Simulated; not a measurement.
PtS:

```
Pt S
1.0
     3.49446    0.00000    0.00000
     0.00000    3.49446    0.00000
     0.00000    0.00000    6.11629
Pt S
2 2
Direct
  0.00000 0.50000 0.00000
  0.50000 0.00000 0.50000
  0.00000 0.00000 0.25000
  0.00000 0.00000 0.75000
```

The cell comes from a database or a generator and needn't be the stable form of this composition.

```yaml
Program: an electronic-structure code
Task: relaxation of cell and atoms
Functional: BLYP
Dispersion: D4
Potentials_or_basis: built-in PAW
Cutoff: "420 eV (not typed: the program's choice for these potentials)"
k_mesh: 8 × 8 × 5
Occupations: fermi-dirac, width 0.05 eV
Spin: no spin polarisation
```

At the start: volume 18.67 Å³/atom.

Q: How do energy, volume and symmetry change on relaxing?

A: It ends after 4 steps and the volume is 18.89 Å³/atom (+1.1 %); space group P4_2/mmc (No. 131, to 0.05 Å).

Step by step:
| step | energy change (eV) | largest force (eV/Å) | volume (Å³) |
| --- | --- | --- | --- |
| 1 | 0.0000 | 0.0000 | 74.69 |
| 2 | -0.0117 | 0.0000 | 75.45 |
| 3 | -0.0119 | 0.0000 | 75.55 |
| 4 | -0.0122 | 0.0000 | 75.55 |

Final structure:
```
Pt S
1.0
     3.48964    0.00000    0.00000
     0.00000    3.48964    0.00000
     0.00000    0.00000    6.20371
Pt S
2 2
Direct
  0.00000 0.50000 0.00000
  0.50000 0.00000 0.50000
  0.00000 0.00000 0.25000
  0.00000 0.00000 0.75000
```

Caveat: the plane-wave basis is chosen anew once the cell has moved, so the energies of steps on either side of that aren't comparable; the PAW data sets come from PBE, with cores solved anew for the run's functional, which leaves a small shift of forces and pressure.

Time and hardware: a run of the BLYP+D4 cell relaxation behind this (4 atoms in its input) needed 17 s on one thread of Intel Xeon at 2.3 GHz, with a peak memory of 0.41 GiB. The command was `dft run input.yaml --threads 1 --pin off --max-ram 3584MiB --backend cpu --events-out ev --progress --plain --runs-dir out`. The host was shared, so the time is rough. The program was a development build.
